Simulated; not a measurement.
# Au (Fm-3m): settings compared, part 2 of 2

Earlier steps stand in the parts before.

## 3. Single point, rPW86-PBE, 15.84 Å³/atom (volume scaled by 0.94)

The input, input.yaml:

```yaml
crystal:
  lattice:
    - [0.0, 1.9934577312, 1.9934577312]
    - [1.9934577312, 0.0, 1.9934577312]
    - [1.9934577312, 1.9934577312, 0.0]
  atoms:
    - { symbol: Au, position: [0.0, 0.0, 0.0] }
hamiltonian:
  xc: { exchange: rpw86, correlation: pbe }
  pseudopotentials: { kind: paw }
kpoints:
  mp_grid: { grid: [11, 11, 11] }
scf:
  occupations: { method: fermi_dirac, width: 0.05 }
output:
  forces: true
  stress: true
  eigenvalues: true
  write_density: true
  write_potential: true
  elf: true
  volumetric_format: npy
```

Potentials or basis: built-in PAW.

The run is started by

```sh
$ dft run input.yaml --threads 2 --pin off --max-ram 5120MiB --backend cpu --events-out ev --progress --plain --runs-dir out
```

The program printed:

```text
Warning: RAYON_NUM_THREADS=2 ignored (pool sized by the plan → 2); use --threads N
Engine: dft, x86_64-unknown-linux-gnu
Pseudopotentials: kind: paw
Pseudopotential: Au, paw, valence charge 19, recommended cutoff 420 eV (normal), Au.paw
Functional definition: unnamed
  exchange = rpw86_x
  correlation = pbe_c
Crystal: 1 atoms, lattice volume = 15.843 Å³
Basis set: ecut = 420 eV, 331 PW (Γ), exchange–correlation on 40×40×40 points (8 copies of the dense FFT grid, shifted against one another)
Bands: 14, of which v1, the nominal top of the filled ones, is band 10 counted from 1 (9 counted from 0)
Symmetry: 48 space group operations
Space group: Fm-3m (ITA 225), of the structure as read, at distance tolerance 2.5e-5 Å
k-points: 56 of 1331
Non-local potential: Au, projectors of the file, l = 0: 3, l = 1: 2, l = 2: 2, l = 3: 1
PAW form: soft (Blöchl's): semilocal exchange-correlation on the pseudo side does not see the compensation charge
PAW frozen core: Au, regenerated for the run's functional, and the local potential with it (the file was generated under x = pbe(κ = 0.804, μ = 0.2195149727645171), c = pbe(β = 0.06672455060314922))
PAW one-centre angular grid: Au, 590 points (default); XC on 96 Gauss nodes
Initial density: superposition of atomic densities (neutral atoms: chi_scale 0, normalization atom), corrected by the library's trained network
Initial wavefunctions: pseudopotential atomic-orbital guess
Functional: x = rpw86, c = pbe(β = 0.06672455060314922)
SCF iter   1: F=—  HF=-13228.636407 eV  |F-HF|=—  |Δ(HF+E_count)|=         —  Δρ=6.23e-3  dr2=2.25e-3  ethr=1.77e-3  ⟨swp⟩=4.8  Hψ=4003  notcnv=0
preconditioner: auto → none  [insulator: Δε(μ)=0.173 eV  Ē_g=16.891 eV  σ=0.050 eV  W_gap=0.69  n_scr=8 (ndim 8)  ℏωp=30.9 eV  f_vac=0.000  D(μ)=0.23/eV (n_scr^D=0)  ε∞_Penn≈4.4]
SCF iter   2: F=—  HF=-13228.635796 eV  |F-HF|=—  |Δ(HF+E_count)|=   6.11e-4  Δρ=2.25e-3  dr2=4.06e-4  ethr=1.19e-5  ⟨swp⟩=3.0  Hψ=1807  notcnv=0
SCF iter   3: F=—  HF=-13228.635770 eV  |F-HF|=—  |Δ(HF+E_count)|=   2.53e-5  Δρ=8.42e-4  dr2=4.32e-5  ethr=2.14e-6  ⟨swp⟩=2.5  Hψ=1080  notcnv=0
SCF iter   4: F=—  HF=-13228.635766 eV  |F-HF|=—  |Δ(HF+E_count)|=   4.74e-6  Δρ=1.14e-4  dr2=3.93e-7  ethr=2.27e-7  ⟨swp⟩=2.0  Hψ=1306  notcnv=0
iter 5 did not close the SCF: its close was put off for the readings that it lacked (scf_convergence_deferred on its scf_iter line)
SCF iter   5: F=-13228.635767 eV  HF=-13228.635767 eV  |F-HF|=8.23e-9  |Δ(HF+E_count)|=   1.42e-6  Δρ=1.06e-5  dr2=1.42e-8  ethr=2.07e-9  ⟨swp⟩=2.0  Hψ=1129  notcnv=0
SCF iter   6: F=-13228.635767 eV  HF=-13228.635767 eV  |F-HF|=5.64e-11  |Δ(HF+E_count)|=   2.13e-9  Δρ=1.31e-6  dr2=1.18e-10  ethr=7.48e-11  ⟨swp⟩=5.6  Hψ=3908  notcnv=0
SCF 1 converged in 6 iterations: F = -13228.635767 eV  dr2 = 1.18e-10
SCF converged after 6 iterations
Free energy (F): -13228.635767 eV
Harris-Foulkes:  -13228.635767 eV  (|F-HF|=5.64e-11)
Internal energy: -13228.633822 eV  (E = F + TS)
E sigma→0 (E₀):  -13228.634794 eV
Entropy (-TS):   -0.001946 eV (-1.946 meV/atom)
Fermi energy:    23.065459 eV
--- Per-component energies (eV) ---
  E_band       = -166.773630
  E_kinetic    = 607.829110
  E_local      = -1586.713569  (includes V_loc(G=0)·N_el)
  E_nonlocal   = 65.028394
  E_hartree    = 689.370103
  E_xc         = -230.843380
  E_vxc        = -277.287931  (∫ρ·V_xc dr)
  E_paw        = -9784.213405  (= ΣΔE_a)
  E_vpaw       = -354.371640  (= ΣTr[D̂ρ^β])
  E_aug_tail   = 0.001387  (compensation charges beyond the density's cutoff)
  E_ewald      = -2988.947276
  E_core_change = -0.145186  (= ΣΔE_core)
  E_smearing   = -0.001946  (= −TS)
  E_closure    = -0.000000  (closes the sum)
  Σ components = -13228.635767   (vs F -13228.635767, Δ=0.00e0)
--- Forces (eV/Å), atoms counted from 1 ---
  atom   1  Au     0.00000000     0.00000000    -0.00000000
  max |Σ_I F_I| component: 4.11e-32 eV/Å
--- Stress (GPa, compression-positive) ---
       39.305649       0.000000       0.000000
       -0.000000      39.305649      -0.000000
       -0.000000      -0.000000      39.305649
  P = ⅓ Tr σ = 39.3056 GPa (393.056 kbar)
--- Band table (eV; the first three rows and the last of 56) ---
  k-point 0: bands = ["-82.5476", "-33.9632", "-33.9632", "-33.9632", "12.4345", "17.9300", "17.9300", "17.9300", "19.6417", "19.6417", "37.4693", "41.8369", "41.8369", "41.8369"]
  k-point 1: bands = ["-82.5462", "-33.9869", "-33.9667", "-33.9667", "12.7415", "17.8271", "18.0367", "18.0367", "19.5944", "19.5944", "37.8516", "40.2664", "42.2377", "42.2377"]
  k-point 2: bands = ["-82.5425", "-34.0501", "-33.9761", "-33.9761", "13.5771", "17.6606", "18.2279", "18.2279", "19.5958", "19.5958", "37.2390", "38.7563", "43.2716", "43.2716"]
  k-point 55: bands = ["-82.5245", "-34.1686", "-34.1527", "-34.0712", "16.4743", "17.0808", "17.7250", "19.5008", "21.2747", "27.6039", "29.2848", "30.3573", "33.6870", "44.8453"]
```

rho_z.tsv:

```text
# z_ang	rho[e/angstrom^3]
# format = dft-planar-average/11
# lattice	0.000000000	1.993457731	1.993457731
# lattice	1.993457731	0.000000000	1.993457731
# lattice	1.993457731	1.993457731	0.000000000
# sites	1
# site	79	0.000000000	0.000000000	0.000000000
0.000000	2.472194e0
0.140959	2.384839e0
0.281917	2.143727e0
0.422876	1.797401e0
0.563835	1.406386e0
0.704794	1.030147e0
[... 12 lines left out ...]
2.537257	2.143727e0
2.678216	2.384839e0
```

v_z.tsv:

```text
# z_ang	v_es[eV]	v_tot[eV]
# format = dft-planar-average/11
# xc	{"exchange":"rpw86","correlation":"pbe","exx":null}
# density_cutoff_ev	1680
# datasets	Au=:simpson_from_first_knot:soft:shift=1721423
# lattice	0.000000000	1.993457731	1.993457731
# lattice	1.993457731	0.000000000	1.993457731
# lattice	1.993457731	1.993457731	0.000000000
# sites	1
# site	79	0.000000000	0.000000000	0.000000000
0.000000	4.479111e0	-1.171952e1
0.140959	4.792080e0	-1.128391e1
0.281917	5.741679e0	-9.953015e0
0.422876	7.344797e0	-7.726596e0
0.563835	9.591354e0	-4.643562e0
0.704794	1.238388e1	-8.418282e-1
[... 12 lines left out ...]
2.537257	5.741679e0	-9.953015e0
2.678216	4.792080e0	-1.128391e1
```

Wall time 0.7 s (2 threads of Intel Xeon Platinum 8488C (Sapphire Rapids), shared host); peak memory 0.34 GiB.

What came out:

```
Free energy            : -13228.6358 eV
Pressure               : 39.3 GPa
Band gap on the k mesh : none (metal or under the smearing width)
```

Caveat: the PAW data sets come from PBE, with cores solved anew for the run's functional, which leaves a small shift of forces and pressure.

## 4. Single point, rPW86-PBE, 16.18 Å³/atom (volume scaled by 0.96)

Edit input.yaml of step 3 so:

```diff
@@ -2,5 +2,5 @@
   lattice:
-    - [0.0, 1.9934577312, 1.9934577312]
-    - [1.9934577312, 0.0, 1.9934577312]
-    - [1.9934577312, 1.9934577312, 0.0]
+    - [0.0, 2.0074966285, 2.0074966285]
+    - [2.0074966285, 0.0, 2.0074966285]
+    - [2.0074966285, 2.0074966285, 0.0]
   atoms:
```

The run is started by

```sh
$ dft run input.yaml --threads 2 --pin off --max-ram 5120MiB --backend cpu --events-out ev --progress --plain --runs-dir out
```

Wall time 0.72 s (2 threads of Intel Xeon Platinum 8488C (Sapphire Rapids), shared host); peak memory 0.34 GiB.

It converged, with:

| Property | Result |
| --- | --- |
| Free energy | -13228.7118 eV |
| Pressure | 33.1 GPa |
| Band gap on the k mesh | none (metal or under the smearing width) |

Caveat: the PAW data sets come from PBE, with cores solved anew for the run's functional, which leaves a small shift of forces and pressure.

## 5. Single point, rPW86-PBE, 16.52 Å³/atom (volume scaled by 0.98)

The input, input.yaml:

```yaml
crystal:
  lattice:
    - [0.0, 2.0213418704, 2.0213418704]
    - [2.0213418704, 0.0, 2.0213418704]
    - [2.0213418704, 2.0213418704, 0.0]
  atoms:
    - { symbol: Au, position: [0.0, 0.0, 0.0] }
hamiltonian:
  xc: { exchange: rpw86, correlation: pbe }
  pseudopotentials: { kind: paw }
kpoints:
  mp_grid: { grid: [11, 11, 11] }
scf:
  occupations: { method: fermi_dirac, width: 0.05 }
output:
  forces: true
  stress: true
  eigenvalues: true
```

The run is started by

```sh
$ dft run input.yaml --threads 2 --pin off --max-ram 5120MiB --backend cpu --events-out ev --progress --plain --runs-dir out
```

Wall time 0.61 s (2 threads of Intel Xeon Platinum 8488C (Sapphire Rapids), shared host); peak memory 0.34 GiB.

Results (log left out):

* Free energy: -13228.7755 eV
* Pressure: 27.6 GPa
* Band gap on the k mesh: none (metal or under the smearing width)

Caveat: the PAW data sets come from PBE, with cores solved anew for the run's functional, which leaves a small shift of forces and pressure.

## 6. Single point, rPW86-PBE, 16.85 Å³/atom

Edit input.yaml of step 5 so:

```diff
@@ -2,5 +2,5 @@
   lattice:
-    - [0.0, 2.0213418704, 2.0213418704]
-    - [2.0213418704, 0.0, 2.0213418704]
-    - [2.0213418704, 2.0213418704, 0.0]
+    - [0.0, 2.035, 2.035]
+    - [2.035, 0.0, 2.035]
+    - [2.035, 2.035, 0.0]
   atoms:
@@ -18 +18,5 @@
   eigenvalues: true
+  write_density: true
+  write_potential: true
+  elf: true
+  volumetric_format: npy
```

Potentials or basis: built-in PAW.

The run is started by

```sh
$ dft run input.yaml --threads 2 --pin off --max-ram 5120MiB --backend cpu --events-out ev --progress --plain --runs-dir out
```

Run time: 0.74 s. Hardware: 2 threads of Intel Xeon Platinum 8488C (Sapphire Rapids), shared host; peak memory 0.36 GiB.

Results (log left out):

```yaml
Free_energy: -13228.8283 eV
Pressure: 22.7 GPa
Band_gap_on_the_k_mesh: none (metal or under the smearing width)
```

Caveat: the PAW data sets come from PBE, with cores solved anew for the run's functional, which leaves a small shift of forces and pressure.

## 7. Single point, rPW86-PBE, 17.19 Å³/atom (volume scaled by 1.02)

Edit input.yaml of step 6 so:

```diff
@@ -2,5 +2,5 @@
   lattice:
-    - [0.0, 2.035, 2.035]
-    - [2.035, 0.0, 2.035]
-    - [2.035, 2.035, 0.0]
+    - [0.0, 2.048477214, 2.048477214]
+    - [2.048477214, 0.0, 2.048477214]
+    - [2.048477214, 2.048477214, 0.0]
   atoms:
```

The run is started by

```sh
$ dft run input.yaml --threads 2 --pin off --max-ram 5120MiB --backend cpu --events-out ev --progress --plain --runs-dir out
```

It took 0.78 s on 2 threads of Intel Xeon Platinum 8488C (Sapphire Rapids), shared host; peak memory 0.35 GiB.

Results (log left out):

* Free energy: -13228.8713 eV
* Pressure: 18.3 GPa
* Band gap on the k mesh: none (metal or under the smearing width)

Caveat: the PAW data sets come from PBE, with cores solved anew for the run's functional, which leaves a small shift of forces and pressure.

## 8. Single point, rPW86-PBE, 17.53 Å³/atom (volume scaled by 1.04)

The input, input.yaml:

```yaml
crystal:
  lattice:
    - [0.0, 2.0617793868, 2.0617793868]
    - [2.0617793868, 0.0, 2.0617793868]
    - [2.0617793868, 2.0617793868, 0.0]
  atoms:
    - { symbol: Au, position: [0.0, 0.0, 0.0] }
hamiltonian:
  xc: { exchange: rpw86, correlation: pbe }
  pseudopotentials: { kind: paw }
kpoints:
  mp_grid: { grid: [11, 11, 11] }
scf:
  occupations: { method: fermi_dirac, width: 0.05 }
output:
  forces: true
  stress: true
  eigenvalues: true
```

The run is started by

```sh
$ dft run input.yaml --threads 2 --pin off --max-ram 5120MiB --backend cpu --events-out ev --progress --plain --runs-dir out
```

It took 0.59 s on 2 threads of Intel Xeon Platinum 8488C (Sapphire Rapids), shared host; peak memory 0.35 GiB.

Results (log left out):

| Property | Result |
| --- | --- |
| Free energy | -13228.9058 eV |
| Pressure | 14.5 GPa |
| Band gap on the k mesh | none (metal or under the smearing width) |

Caveat: the PAW data sets come from PBE, with cores solved anew for the run's functional, which leaves a small shift of forces and pressure.

## 9. Single point, rPW86-PBE, 17.87 Å³/atom (volume scaled by 1.06)

Edit input.yaml of step 8 so:

```diff
@@ -2,5 +2,5 @@
   lattice:
-    - [0.0, 2.0617793868, 2.0617793868]
-    - [2.0617793868, 0.0, 2.0617793868]
-    - [2.0617793868, 2.0617793868, 0.0]
+    - [0.0, 2.0749120936, 2.0749120936]
+    - [2.0749120936, 0.0, 2.0749120936]
+    - [2.0749120936, 2.0749120936, 0.0]
   atoms:
@@ -18 +18,5 @@
   eigenvalues: true
+  write_density: true
+  write_potential: true
+  elf: true
+  volumetric_format: npy
```

Potentials or basis: built-in PAW.

The run is started by

```sh
$ dft run input.yaml --threads 2 --pin off --max-ram 5120MiB --backend cpu --events-out ev --progress --plain --runs-dir out
```

It took 0.86 s on 2 threads of Intel Xeon Platinum 8488C (Sapphire Rapids), shared host; peak memory 0.35 GiB.

Results (log left out):

| Quantity | Value |
| --- | --- |
| Free energy | -13228.9325 eV |
| Pressure | 11.0 GPa |
| Band gap on the k mesh | none (metal or under the smearing width) |

Caveat: the PAW data sets come from PBE, with cores solved anew for the run's functional, which leaves a small shift of forces and pressure.

## 10. Equation of state, rPW86-PBE

No new run: the results of the series are fitted here.

What came out:

```
Equilibrium volume : 19.32 Å³/atom (rough: see the caveat)
Bulk modulus       : 112 GPa (rough)
```

Energy against volume, from the lowest point:
| volume (Å³/atom) | energy (meV/atom) |
| --- | --- |
| 15.843 | 296.72 |
| 16.181 | 220.68 |
| 16.518 | 156.96 |
| 16.855 | 104.17 |
| 17.192 | 61.14 |
| 17.529 | 26.72 |
| 17.866 | 0.00 |

Caveat: the potentials were made for another functional, which shifts forces and pressure; the minimum lies near or beyond the end of the volumes run. Spin-orbit coupling is left out, which matters for the levels of Au.
